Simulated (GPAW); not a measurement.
The system is PtS2.

```
Pt S
1.0
     3.54320    0.00000    0.00000
    -1.77160    3.06850    0.00000
     0.00000    0.00000    5.03880
Pt S
1 2
Cartesian
  0.0000 0.0000 0.0000
  1.7716 1.0228 3.8950
  0.0000 2.0457 1.1438
```

```yaml
Program: GPAW 26.7.0
Task: relaxation of cell and atoms
Functional: RPBE
Dispersion: D4
Potentials_or_basis: the program's PAW data sets (release 1.2.1) made for this functional
Cutoff: 600 eV
Basis: pw
k_mesh: 9 × 9 × 5
Occupations: fermi-dirac, width 0.05 eV
Spin: no spin polarisation
```

At the start: pressure 6.6 GPa; volume 18.26 Å³/atom.

Problem. How do energy, volume and symmetry change on relaxing?

Solution. Over 15 steps the energy falls by 82.3 meV/atom and the volume is 16.36 Å³/atom (-10.4 %); space group P-3m1 (No. 164, to 0.05 Å).

The path:
```
step  energy change (eV)  largest force (eV/Å)  pressure (GPa)  volume (Å³)
   1              0.0000                1.4468            6.63        54.78
   2             -0.0685                0.9786            3.07        55.38
   3             -0.1185                0.2699           -1.93        56.15
   4             -0.1239                0.1633           -2.46        56.07
   5             -0.1403                0.0853           -3.12        55.27
   6             -0.1543                0.2009           -2.52        54.04
   7             -0.1644                0.1655           -0.87        52.72
   8             -0.1704                0.0532            0.51        52.01
   9             -0.1784                0.1010            1.90        51.33
  10             -0.1939                0.2935            3.47        50.28
  11             -0.2186                0.4372            4.75        48.65
  12             -0.2359                0.3501            3.18        48.45
  13             -0.2454                0.1484            0.62        49.04
  14             -0.2468                0.0089            0.07        48.96
  15             -0.2470                0.0014           -0.05        49.07
```

Final structure:
```
CELL_PARAMETERS angstrom
3.57811 0.00000 0.00001
-1.78906 3.09873 -0.00001
0.00001 -0.00001 4.42548
ATOMIC_POSITIONS crystal
Pt 0.00000 0.00000 0.00000
S 0.66667 0.33333 0.72733
S 0.33333 0.66667 0.27267
```

Caveat: the real-space grid changes only in steps as the cell moves; the volume moved by -10 % from the deposited cell, more than functionals usually miss; pairwise dispersion overbinds metals, which lowers pressure and volume.

The RPBE+D4 cell relaxation behind this (3 atoms in its input) took 19 min of wall time on one thread of Arm Neoverse V2. The host was shared with other jobs.
